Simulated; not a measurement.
The elements of this relaxed crystal are hidden behind letters.

```
lattice vectors (Å)
   0.0000    3.0838    3.0838
   3.0838    0.0000    3.0838
   3.0838    3.0838    0.0000
fractional positions
X 0.5000 0.5000 0.5000
X 0.7500 0.7500 0.7500
X 0.2500 0.2500 0.2500
Z 0.0000 0.0000 0.0000
```

The calculation used an electronic-structure code, DFT PBE, scalar-relativistic, plane waves, PAW. Cutoff 420 eV, Γ-centred 14×14×14 mesh (4-atom cell), Gaussian smearing of 0.10 eV, no spin polarisation.

- Space group: Fm-3m (No. 225)
- Conventional cell: a = 6.168 Å
- Volume per atom: 14.66 Å³
- Density: 8.76 g/cm³
- Energy over the elements: +0.07 eV/atom
- Gap on the 14×14×14 mesh of the 4-atom cell: 0 eV (a metal)

Energies are uncorrected and count from the elements' standard states at the same level.

Task: X is a d-block element of period 4 and Z is a p-block element of period 5. Which elements are they?

Result: X = Cu, Z = Sn, so the formula is Cu3Sn, here in the BiF3 (D0_3) type. Density times volume gives a mean mass of 8.76 × 14.66/1.6605 = 77.3 u per atom, and this set has 77.3 u. Among the elements that the hints allow, noble gases aside, only these give it. Cu on a site of symmetry m-3m has 8 Cu at 2.67 Å and 6 Sn at 3.08 Å; Cu on a site of symmetry -43m is surrounded by 4 Cu at 2.67 Å, 4 Sn at 2.67 Å and 6 Cu at 3.08 Å; around Sn lie 8 Cu at 2.67 Å and 6 Cu at 3.08 Å.

Symmetry constrained the relaxation, so the result can be a saddle point. Another cell of Cu3Sn relaxed alike, in P6_3/mmc (a Materials Project cell), lies 61 meV/atom lower, so this cell isn't the stable form at this level.

Wall time of the runs, where recorded: PBE single point (4 atoms), 1 s; PBE cell relaxation (2 runs, 4 to 8 atoms), 20 s to 2.5 min each. They ran on one thread of Intel Xeon 6975P-C (Granite Rapids). Launch command: `dft run input.yaml --threads 1 --pin off --max-ram 2560MiB --backend cpu --events-out ev --progress --plain --runs-dir out`. This isn't a like-for-like benchmark. The hosts were shared with other jobs. The program was a development build.
